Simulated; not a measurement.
**TbCu: single point with PBEsol+U**

The system is TbCu.

```
CELL_PARAMETERS angstrom
3.45551 0.00000 0.00000
0.00000 3.45551 0.00000
0.00000 0.00000 3.45551
ATOMIC_POSITIONS crystal
Tb 0.50000 0.50000 0.50000
Cu 0.00000 0.00000 0.00000
```

The cell comes from a database or a generator and needn't be the stable form of this composition.

* Program: an electronic-structure code
* Task: single point
* Functional: PBEsol
* Potentials or basis: built-in PAW
* Cutoff: 420 eV (not typed: the program's choice for these potentials)
* k mesh: 6 × 6 × 6
* Occupations: fermi-dirac, width 0.05 eV
* Spin: non-collinear spin, random start
* Starting moments: [[0.008, -0.366, 0.056], [0.025, -0.094, 0.086]] μB
* Hubbard terms: Cu d U = 3 eV, Tb f U = 5 eV

```json
{"Pressure": "-0.5 GPa", "Band gap on the k mesh": "none (metal or under the smearing width)", "Net moment": "6.11 μB per cell", "Absolute moment": "6.15 μB per cell"}
```

Stress tensor (GPa, compression positive):
```
-0.47 -0.08  0.08
-0.08 -0.48  0.09
 0.08  0.09 -0.47
```

Levels at points of the mesh, in eV from the Fermi level:
| k point | band 36 | band 37 | band 38 | band 39 | band 40 | band 41 |
| --- | --- | --- | --- | --- | --- | --- |
| (0.00, 0.00, 0.00) | -3.66 | 0.14 | 0.14 | 0.62 | 0.62 | 1.45 |
| (0.00, 0.00, -0.50) | -2.97 | -2.14 | -1.97 | 0.02 | 0.60 | 1.47 |
| (0.00, -0.50, 0.00) | -2.97 | -2.14 | -1.96 | 0.02 | 0.60 | 1.46 |
| (0.00, -0.50, -0.50) | -2.39 | 0.61 | 0.97 | 0.98 | 1.09 | 1.09 |
| (-0.50, 0.00, 0.00) | -2.97 | -2.14 | -1.97 | 0.02 | 0.60 | 1.47 |
| (-0.50, 0.00, -0.50) | -2.39 | 0.61 | 0.97 | 0.98 | 1.08 | 1.09 |
| (-0.50, -0.50, 0.00) | -2.39 | 0.61 | 0.97 | 0.98 | 1.09 | 1.09 |
| (-0.50, -0.50, -0.50) | -1.93 | -1.85 | -1.56 | -1.55 | -1.55 | 0.78 |

Moments on the atoms (μB; x, y, z):
```
Tb   0.15 -5.74  0.94
Cu   0.00  0.01  0.00
```

Run time: 6.4 min on 2 threads of Arm Neoverse V1, with other jobs on the host, peak memory 0.69 GiB.

Caveat: the magnetic or orbital state may not be the lowest; spin-orbit coupling is left out, which moves the levels of the heavy elements; the PAW data sets come from PBE, with cores solved anew for the run's functional, which leaves a small shift of forces and pressure. The state reached can hang on the start; a lower one may exist.
